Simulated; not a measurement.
ThTe:

```
Th Te
1.0
     3.83800    0.00000    0.00000
     0.00000    3.83800    0.00000
     0.00000    0.00000    3.83800
Th Te
1 1
Direct
  0.50000 0.50000 0.50000
  0.00000 0.00000 0.00000
```

Base run:

```yaml
Program: an electronic-structure code
Functional: RPBE
Potentials_or_basis: all-electron LAPW, scalar-relativistic
Cutoff: 153 eV (chosen from the basis error)
Basis_error_allowed: 0.001 eV/atom
k_mesh: 7 × 7 × 7
Occupations: gaussian, width 0.1 eV
Spin: no spin polarisation
```

Its results: band gap on the k mesh none (metal or under the smearing width); pressure 2.8 GPa.

The run is repeated on the same cell with these changes: functional from RPBE to PBE; occupations from gaussian, width 0.1 eV to gaussian, width 0.02 eV. What comes out?

Band gap on the k mesh none (metal or under the smearing width); pressure 1.2 GPa.

Caveats: spin-orbit coupling is left out, which moves the levels of the heavy elements.

Wall times with 2 atoms in the input: PBE single point, 4.4 s; RPBE single point, 4.6 s. They ran on 2 threads of AMD EPYC 7R43 (Zen 3). Each time covers all that its run computed. The hosts were shared with other jobs. The program was a development build.
